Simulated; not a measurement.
VOs (Pm-3m) on spinors, without spin–orbit coupling

```
V Os
1.0
     3.01657    3.01657    0.00000
     3.01657    0.00000    3.01657
     3.01657    0.00000   -3.01657
V Os
2 2
Direct
  0.00000 0.00000 0.00000
  0.00000 0.50000 0.50000
  0.50000 0.25000 0.75000
  0.50000 0.75000 0.25000
```

The source of the geometry is a structure from the Materials Project, repeated to hold the magnetic orders; atoms and cell stay fixed.

The runs share PBE, 10×10×10 k mesh, Fermi–Dirac smearing of 0.03 eV. PAW means the program on its default frozen-core files; LAPW is all-electron LAPW. Site moments are integrated in spheres about the atoms, whose radii differ between the methods. Start moments of the first PAW run (μB): V1 0.3, V2 0.3.

The runs use spinors without spin–orbit coupling. In the held states a penalty keeps the direction of every atom that starts with a moment, the untilted ones along z, with sizes free, and the energy is taken at the target. Energies count from the run that starts parallel.

```csv
state,ΔF PAW (meV/atom),ΔF LAPW (meV/atom),"largest moment, PAW (μB)","size of M, PAW (μB/cell)",directions kept
parallel moments on spinors,0.0,0.0,0.26,0.50,yes
V2 tilted by 20° from z and held,+0.2,+0.2,0.22,0.43,yes
start V1↑ V2↓ on spinors,+0.3,+0.3,0.00,0.00,no
```

For the state «V2 tilted by 20° from z and held», by PAW: Site moments (μB): V1 (0.01, 0.00, 0.22); V2 (0.07, 0.00, 0.21); Os3 (0.00, 0.00, -0.02); Os4 (0.00, 0.00, -0.02). Cell moment 0.43 μB.

Energy differences of a meV or two per atom are within the error of mesh and smearing.

The runs typed with the search for lower states off end where their start leads. Spin–orbit coupling is left out although heavy atoms are present. None of this fixes the real material's magnetic order: only patterns that fit the cell were computed, at zero temperature, with a functional that can overstate moments. Left out because they lost a held moment or its direction: PAW, V2 tilted by 50° from z and held; PAW, V2 tilted by 90° from z and held; PAW, V2 tilted by 130° from z and held; LAPW, V2 tilted by 130° from z and held; and 1 more.

Time and hardware: 6 timed runs behind this (inputs of 4 atoms) took 47 s to 17 min of wall time each (median 6.2 min), on 2 threads of Arm Neoverse V2. Launch command: `dft run input.yaml --threads 2 --pin off --max-ram 6144MiB --backend cpu --events-out ev --progress --plain --runs-dir out`. The hosts were shared, and the program was a development build.
